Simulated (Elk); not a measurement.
An Elk run on CeS with settings drawn from a wide range, so not all are converged; totals and levels move with the basis, and no second program has checked them. Computed with Elk 11.2.3 with local patches, DFT, PBEsol, all-electron APW+lo, Dirac cores, scalar-relativistic bands. Elk's input is in atomic units.

Command: `OMP_NUM_THREADS=1 elk` The run took 55 s on 1 thread of Arm Neoverse N1, on a shared host, peak memory 0.11 GiB.

```
tasks
  0
  110
  115
  195

xctype
  22

rgkmax
  7

gmaxvr
  18

lmaxapw
  8

lmaxo
  8

lmaxi
  3

nrmtscf
  1.5

nempty
  12

epspot
  1e-05

epsengy
  1e-05

maxscl
  100

swidth
  0.008

stype
  3

lradstp
  4

mixtype
  3

hmaxvr
  6

tforce
  .true.

sppath
  './'

avec
  0.00000000000 5.40542767654 5.40542767654
  5.40542767654 0.00000000000 5.40542767654
  5.40542767654 5.40542767654 0.00000000000

atoms
  2
  'Ce.in'
  1
  0.000000000000 0.000000000000 0.000000000000   0.000 0.000 0.000
  'S.in'
  1
  0.500000000000 0.500000000000 0.500000000000   0.000 0.000 0.000

ngridk
  10 10 10
```

Muffin-tin radii in the species files: Ce 2.49, S 1.96 bohr.

The cell is the one relaxed in the Materials Project (mp-1096), not relaxed further here; entries there can be hypothetical. The listed cell was then made from it by scaling, straining or moving an atom.

Where the f shell is localised, expect the real compound to differ from this run without U.

Spin–orbit coupling is left out, though it moves levels of the heavy atoms by tenths of an eV or more.

Question: What does the run give?

Answer: It converged; total energy -9260.7641 Ha, charge error 0.0011 e; sphere charges Ce1 54.98, S2 13.79 e; gap none; Ce1 core levels 1s 40211.8, 2s 6431.0, 2p1/2 6071.9, 2p3/2 5625.6, 3s 1379.7, 3p1/2 1227.7, 3p3/2 1140.0, 3d3/2 874.0, 3d5/2 855.2, 4s 274.0, 4p1/2 217.6, 4p3/2 198.7, 4d3/2 106.0, 4d5/2 102.7 eV below the Fermi level; 20 SCF iterations.
